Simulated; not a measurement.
The system is SiO2.

```
Si O
1.0
     4.91497    0.00000    0.00000
    -2.45748    4.25649    0.00000
     0.00000    0.00000    5.43130
Si O
3 6
Cartesian
  2.3047 0.0000 1.8104
  -1.1523 1.9959 3.6209
  1.3051 2.2606 0.0000
  2.7648 2.4969 4.7892
  3.2374 0.6137 2.9788
  1.3702 1.1459 1.1683
  -1.0873 3.1105 2.4525
  0.7800 3.6428 0.6421
  0.3073 1.7596 4.2630
```

The cell comes from a database or a generator and needn't be the stable form of this composition.

```yaml
Program: an electronic-structure code
Task: single point
Functional: PBE
Potentials_or_basis: built-in PAW
Cutoff: "420 eV (not typed: the program's choice for these potentials)"
k_mesh: 6 × 6 × 5
Occupations: fermi-dirac, width 0.05 eV
Spin: no spin polarisation
```

On this cell: pressure 5.5 GPa; largest force 0.285 eV/Å; band gap on the k mesh 5.95 eV, indirect (least direct gap 6.25 eV).

The same run follows on a disturbed copy (atoms moved at random, drawn with an rms of 0.05 Å):

```xyz
9
Lattice="4.9150 0.0000 0.0000 -2.4575 4.2565 0.0000 0.0000 0.0000 5.4313" Properties=species:S:1:pos:R:3 pbc="T T T"
Si    2.3094    0.0230    1.8062
Si   -1.1656    2.0050    3.6080
Si    1.2747    2.2852    0.0150
O     2.7241    2.5818    4.8088
O     3.2312    0.6235    2.9711
O     1.3293    1.1249    1.1682
O    -1.0409    3.0775    2.4166
O     0.7735    3.6298    0.6557
O     0.3096    1.7226    4.2713
```

Q: What does the disturbed cell give?

A: The energy moves by +14.6 meV/atom; pressure 4.9 GPa; largest force 1.970 eV/Å; band gap on the k mesh 5.83 eV, indirect (least direct gap 6.13 eV).

Forces in eV/Å, atoms in the order of the input:
```
Si  -0.552 -0.421 -0.157
Si   0.038  0.499  1.509
Si   0.435 -1.521 -0.423
O    1.429 -0.579 -1.225
O    0.182 -0.094  0.469
O   -0.047  0.393 -0.114
O   -0.425  0.182  0.053
O   -0.240  1.410  0.229
O   -0.820  0.131 -0.342
```

Stress tensor (GPa, compression positive):
```
3.77 0.53 0.80
0.53 7.02 0.80
0.80 0.80 4.03
```

Caveats: odd divisions of the mesh miss points on the zone boundary, where band edges often lie, so the gap on the mesh can be too wide.

A k mesh can miss the band edges.

Timing: of two timed runs behind this (PBE single point; inputs of 9 atoms), the shorter took 2.4 s of wall time and the longer 8 s, on 4 threads of Arm Neoverse V1. Launch command: `dft run input.yaml --threads 4 --pin off --max-ram 11264MiB --backend cpu --events-out ev --progress --plain --runs-dir out`. The hosts were shared with other jobs. The program was a development build.
